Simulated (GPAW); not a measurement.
# TaS2 (P6_3/mmc) in GPAW: settings compared

The runs below take TaS2 through optical spectrum, band structure, with LDA+U, GLLB-SC, PBE.

All numbers are computed with GPAW 26.7.0; they aren't measurements. Logs are shortened: lines on timing, memory, paths and dates and some standing lists are left out, and cuts for length are marked. The log counts tension as positive stress, the text compression.

### Step 1. The crystal as given

The structure is hexagonal, space group P6_3/mmc (No. 194). Conventional cell: a = 3.339 Å, b = 3.339 Å, c = 12.551 Å, α = 90.00°, β = 90.00°, γ = 120.00°. Ta (site symmetry -6m2) is surrounded by 6 S at 2.47 Å. S (site symmetry 3m) has 3 Ta at 2.47 Å as nearest neighbours.

The cell is a database's computed one.

### Step 2. Optical spectrum, LDA+U (volume scaled by 1.08)

Input file run.py:

```python
from ase.dft.bandgap import bandgap
from ase.io import read, write
from gpaw import GPAW, PW
from gpaw.response.df import DielectricFunction

atoms = read('TaS2.cif')

calc = GPAW(mode=PW(450),
            xc='LDA',
            kpts={'size': (7, 7, 2), 'gamma': True},
            occupations={'name': 'fermi-dirac', 'width': 0.05},
            setups={'Ta': '5:d,5.0'},
            nbands=-20,
            convergence={'density': 1e-06},
            maxiter=100,
            txt='gpaw.txt')
atoms.calc = calc
energy = atoms.get_potential_energy()
calc.write('gs.gpw')
write('result.traj', atoms)
print(f'Energy: {energy:.6f} eV')
print('Fermi level:', round(calc.get_fermi_level(), 4), 'eV')
print(f'Gap: {bandgap(calc)[0]:.4f} eV, direct: {bandgap(calc, direct=True)[0]:.4f} eV')

dense = calc.fixed_density(kpts={'size': (14, 14, 4), 'gamma': True},
                           nbands=71, convergence={'bands': 65},
                           update_fermi_level=True, txt='dense.txt')
dense.write('dense.gpw', mode='all')

df = DielectricFunction('dense.gpw', frequencies={'type': 'nonlinear', 'domega0': 0.05, 'omega2': 5},
                        eta=0.1, ecut=40, nbands=65, rate='eta', txt='df.txt')
for direction in ['x', 'z']:
    df.get_dielectric_function(xc='RPA', direction=direction, filename=f'df_{direction}.csv')
```

Input file TaS2.cif:

```cif
data_TaS2
_cell_length_a 3.42527356
_cell_length_b 3.42527356
_cell_length_c 12.87722026
_cell_angle_alpha 90.00000000
_cell_angle_beta 90.00000000
_cell_angle_gamma 120.00000000
_space_group_name_H-M_alt 'P6_3/mmc'
_space_group_name_Hall '-P 6c 2c'
_space_group_IT_number 194
loop_
_space_group_symop_operation_xyz
'x,y,z'
'-x,-y,-z'
'x-y,x,z+1/2'
'-x+y,-x,-z+1/2'
'-y,x-y,z'
'y,-x+y,-z'
'-x,-y,z+1/2'
'x,y,-z+1/2'
'-x+y,-x,z'
'x-y,x,-z'
'y,-x+y,z+1/2'
'-y,x-y,-z+1/2'
'-y,-x,-z+1/2'
'y,x,z+1/2'
'-x,-x+y,-z'
'x,x-y,z'
'-x+y,y,-z+1/2'
'x-y,-y,z+1/2'
'y,x,-z'
'-y,-x,z'
'x,x-y,-z+1/2'
'-x,-x+y,z+1/2'
'x-y,-y,-z'
'-x+y,y,z'
loop_
_atom_site_label
_atom_site_type_symbol
_atom_site_symmetry_multiplicity
_atom_site_Wyckoff_symbol
_atom_site_fract_x
_atom_site_fract_y
_atom_site_fract_z
_atom_site_occupancy
Ta1 Ta 2 b 0.0000000000 0.0000000000 0.7500000000 1
S1 S 4 f 0.3333333333 0.6666666667 0.3734672200 1
```

Potentials or basis: the program's PAW data sets (release 1.2.1) made for this functional, other valence, pw.

The run is started by

```sh
OMP_NUM_THREADS=1 python run.py
```

gpaw.txt:

```text
__  _  _
 | _ |_)|_||  |
 |__||  | ||/\| - 26.7.0

Input parameters:
  mode=PW(ecut=450.00000000000006),
  convergence={'density': 1e-06},
  kpts=MonkhorstPack(size=(7, 7, 2), gamma=True),
  maxiter=100,
  nbands=-20,
  occupations=Occupations(name='fermi-dirac', width=0.05),
  setups={'Ta': '5:d,5.0'},
  xc=XC(name='LDA')

Diagonalizing LCAO Hamiltonian
Converting LCAO to pw mode

            S

       Ta
            S

         S

       Ta
         S

Atoms  # Å, Bohr magnetons
|   | symbol |         x |        y |         z |    initial magnetic moments |
|---|--------|-----------|----------|-----------|-----------------------------|
| 0 |     Ta |  0.000000 | 0.000000 |  9.657915 | ( 0.0000,  0.0000,  0.0000) |
| 1 |     Ta |  0.000000 | 0.000000 |  3.219305 | ( 0.0000,  0.0000,  0.0000) |
| 2 |      S | -0.000000 | 1.977583 |  4.809220 | ( 0.0000,  0.0000,  0.0000) |
| 3 |      S |  1.712637 | 0.988791 |  8.068001 | ( 0.0000,  0.0000,  0.0000) |
| 4 |      S |  1.712637 | 0.988791 | 11.247830 | ( 0.0000,  0.0000,  0.0000) |
| 5 |      S |  0.000000 | 1.977583 |  1.629390 | ( 0.0000,  0.0000,  0.0000) |

Unit cell  # Å
| periodic |         x |        y |         z |   lengths |     angles |
|----------|-----------|----------|-----------|-----------|------------|
|      yes |  3.425274 | 0.000000 |  0.000000 |  3.425274 |  90.000000 |
|      yes | -1.712637 | 2.966374 |  0.000000 |  3.425274 |  90.000000 |
|      yes |  0.000000 | 0.000000 | 12.877220 | 12.877220 | 120.000000 |

Number of symmetries: 12
Symmetry operations  # r_c * U_cc + t_c -> r_c
|    | kind |            matrix            |
|----|------|------------------------------|
|  0 |  σ   |  1, 1, 0,  0,-1, 0,  0, 0, 1 |
|  1 |  S6  |  1, 1, 0, -1, 0, 0,  0, 0,-1 |
|  2 |  E   |  1, 0, 0,  0, 1, 0,  0, 0, 1 |
|  3 |  C2  |  1, 0, 0, -1,-1, 0,  0, 0,-1 |
|  4 |  C2  |  0, 1, 0,  1, 0, 0,  0, 0,-1 |
|  5 |  C3  |  0, 1, 0, -1,-1, 0,  0, 0, 1 |
|  6 |  S6  |  0,-1, 0,  1, 1, 0,  0, 0,-1 |
|  7 |  σ   |  0,-1, 0, -1, 0, 0,  0, 0, 1 |
|  8 |  σ   | -1, 0, 0,  1, 1, 0,  0, 0, 1 |
|  9 |  i   | -1, 0, 0,  0,-1, 0,  0, 0,-1 |
| 10 |  C3  | -1,-1, 0,  1, 0, 0,  0, 0, 1 |
| 11 |  C2  | -1,-1, 0,  0, 1, 0,  0, 0,-1 |

BZ-sampling:
  Number of BZ points: 98
  Number of IBZ points: 16

  Monkhorst-Pack size: [7, 7, 2]
  Monkhorst-Pack shift: [0.0, 0.0, 0.25]

K-points  # in reciprocal-cell coordinates
|     |                                coordinates |     weight |
|-----|--------------------------------------------|------------|
|   0 | (  0.00000000,   0.00000000,   0.00000000) | 0.01020408 |
|   1 | (  0.00000000,   0.00000000,   0.50000000) | 0.01020408 |
|   2 | (  0.14285714,   0.00000000,   0.00000000) | 0.06122449 |
|   3 | (  0.14285714,   0.00000000,   0.50000000) | 0.06122449 |
|   4 | (  0.28571429,  -0.14285714,   0.00000000) | 0.06122449 |
|   5 | (  0.28571429,  -0.14285714,   0.50000000) | 0.06122449 |
|   6 | (  0.28571429,   0.00000000,   0.00000000) | 0.06122449 |
|   7 | (  0.28571429,   0.00000000,   0.50000000) | 0.06122449 |
|   8 | (  0.42857143,  -0.14285714,   0.00000000) | 0.12244898 |
|   9 | (  0.42857143,  -0.14285714,   0.50000000) | 0.12244898 |
| ... |                                            |            |
|  15 | (  0.42857143,   0.42857143,   0.50000000) | 0.06122449 |

Plane wave coefficients: 2864
Cutoff: 450.00000000000006 eV

Spin-components: 1 (collinear spins)
Bands:           37
Projectors:      32
Spin-degeneracy: 2
Datatype:        complex128

Density:
  Valence electrons: 34.0
  Components: 1
  Grid points: [18 18 63]
  Charge: 0.0  # |e|

Potential:
  Grid points: [18 18 63]

species:
  Ta:
    name:    Tantalum
    Z:       73.0
    valence: 5
    core:    68
    charge:  0.0  # [|e|]
    Hubbard: {U: 5.0,  # eV
              l: 2,
              scale: True}
    compensation charges:
      type: gauss
      rc: 0.47  # [Å]
      lmax: 2
    cutoffs:
      filter: 2.63  # [Å]
      core: 3.60  # [Å]
    projectors
    | kind |    occ | energy [eV] | rcut [Å] |
    |------|--------|-------------|----------|
    |   6s |  2.000 |      -5.598 |    1.482 |
    |   6p |  0.000 |      -1.483 |    1.482 |
    |   5d |  3.000 |      -3.794 |    1.482 |
    |    s |        |      21.613 |    1.482 |
    |    p |        |      25.729 |    1.482 |
    |    d |        |      23.417 |    1.482 |

    Using partial waves for Ta as LCAO basis

  S:
    name:    Sulfur
    Z:       16.0
    valence: 6
    core:    10
    charge:  0.0  # [|e|]
    compensation charges:
      type: gauss
      rc: 0.24  # [Å]
      lmax: 2
    cutoffs:
      filter: 1.77  # [Å]
      core: 1.66  # [Å]
    projectors
    | kind |    occ | energy [eV] | rcut [Å] |
    |------|--------|-------------|----------|
    |   3s |  2.000 |     -17.278 |    0.974 |
    |   3p |  4.000 |      -7.106 |    0.979 |
    |    s |        |       9.933 |    0.974 |
    |    p |        |      20.105 |    0.979 |
    |    d |        |       0.000 |    0.900 |

    Using partial waves for S as LCAO basis

Reference energy: -891142.974957  # eV

eigensolver:
  PPCG
  Converge bands: occupied
  niter=2

density mixing:
  MSR1-Mixer
  Pratt-step length: 0.05
  Maximum mixing coefficient: 0.75
  Old densities: 10
  SVD Regularization: 0.005
  Good broyden scale: 1.0
  Trust region scale: 1.0
  Backstep threshold: 4.0
  History deletion threshold: 6.0
  Fourier metric: weight=20.0, sigma=0.015

occupation numbers:
  Fermi-Dirac:
    width: 0.0500  # eV

poisson solver:
  ecut: 3600.0000000000005  # eV

xc functional:
  name: None

convergence criteria:
- Maximum integral of absolute [dens]ity change: 1e-06 electrons / valence electron
- Maximum [total energy] change in last 3 cyles: 0.0005 eV / valence electron
- Maximum integral of absolute [eigenst]ate change: 4e-08 eV^2 / valence electron
maximum number of iterations: 100

SCF iterations
|iter     | |      energy | eigst |  dens |
|---------|-|-------------|-------|-------|
|iter:   1| |  -37.463630 | +0.28 |       |
|iter:   2| |  -36.907000 | -1.07 | -0.85 |
|iter:   3| |  -35.101567 | -1.12 | -0.91 |
|iter:   4| |  -35.069132 | -2.12 | -1.38 |
|iter:   5| |  -35.095198 | -2.73 | -1.65 |
|iter:   6| |  -35.158199 | -2.60 | -1.93 |
|iter:   7| |  -35.104226 | -2.89 | -1.82 |
|iter:   8| |  -35.106488 | -4.16 | -2.69 |
|iter:   9| |  -35.107033c| -4.91 | -3.17 |
|iter:  10| |  -35.107083c| -5.76 | -3.64 |
|iter:  11| |  -35.107078c| -6.56 | -3.99 |
|iter:  12| |  -35.107078c| -7.61c| -4.49 |
|iter:  13| |  -35.107078c| -7.83c| -4.94 |
|iter:  14| |  -35.107079c| -8.23c| -5.24 |
|iter:  15| |  -35.107079c| -8.72c| -5.69 |
|iter:  16| |  -35.107079c| -9.04c| -6.17c|

Converged in 16 steps
Energy contributions relative to reference atoms: (reference = -891142.974957)

Energy contributions:
  Kinetic:         -28.769379
  Coulomb:          15.963273
  Zero:              0.807099
  External:          0.000000
  Xc:              -23.087936
  Entropy:          -0.040272
  Spinorbit:         0.000000
  ----------------------------
  Free energy:     -35.127215
  Extrapolated:    -35.107079

dipole moment: (-10.136951, -17.557714, 0.000169)  # |e|*Ang

Fermi level: 5.460
Eigenvalues  # (at kpt = [0.000, 0.000, 0.000])
| band index |      eig [eV] | occ [0-2] |
|------------|---------------|-----------|
|          0 |        -8.666 |     2.000 |
|        ... |               |           |
|          8 |         2.941 |     2.000 |
|          9 |         2.965 |     2.000 |
|         10 |         2.965 |     2.000 |
|         11 |         3.811 |     2.000 |
|         12 |         3.811 |     2.000 |
|         13 |         3.831 |     2.000 |
[... 8 lines left out ...]
|         22 |         8.306 |     0.000 |
|         23 |         8.306 |     0.000 |
|        ... |               |           |
|         36 |        16.729 |     0.000 |

No gap
No difference between direct/indirect transitions
# Writing to gs.gpw (mode='')
```

Wall time 25 min (1 thread of Arm Neoverse V1, shared host); peak memory 0.75 GiB.

What came out:

* Free energy: -35.1272 eV
* Band gap on the k mesh: none (metal or under the smearing width)

Dielectric function (mean over the directions given):
| energy (eV) | real part | imaginary part |
| --- | --- | --- |
| 0.26 | -49.81 | 52.60 |
| 0.63 | -6.53 | 4.46 |
| 1.15 | 3.23 | 1.13 |
| 1.65 | 5.53 | 1.38 |
| 2.18 | 7.40 | 1.80 |
| 2.69 | 7.99 | 3.47 |
| 3.15 | 7.30 | 4.74 |
| 3.65 | 5.05 | 5.77 |
| 4.17 | 4.52 | 5.50 |
| 4.64 | 4.52 | 5.28 |
| 5.23 | 3.11 | 5.92 |
| 5.65 | 1.65 | 5.61 |
| 6.21 | 2.12 | 4.45 |
| 6.68 | 1.86 | 5.35 |
| 7.17 | 0.70 | 4.94 |
| 7.70 | 0.20 | 4.54 |
| 8.25 | 0.33 | 3.17 |
| 8.83 | 0.96 | 3.31 |
| 9.45 | 0.63 | 3.26 |
| 10.10 | 0.51 | 3.82 |
| 10.80 | -0.32 | 3.62 |
| 11.54 | -0.82 | 2.30 |
| 12.33 | -0.28 | 1.95 |
| 13.18 | -0.35 | 1.76 |
| 14.08 | -0.28 | 1.50 |
| 15.06 | -0.19 | 1.10 |
| 16.11 | 0.03 | 1.01 |
| 17.24 | 0.23 | 1.14 |
| 18.47 | -0.12 | 0.77 |
| 19.81 | 0.23 | 0.69 |

Caveat: the intraband term hangs on this k mesh; the long-wavelength limit can be off by several per cent where d states take part; response on these states lacks terms of the Hamiltonian; independent-particle spectra lack excitons; U without spin polarisation on a metal has little footing.

(Part 1 of 2 ends here.)
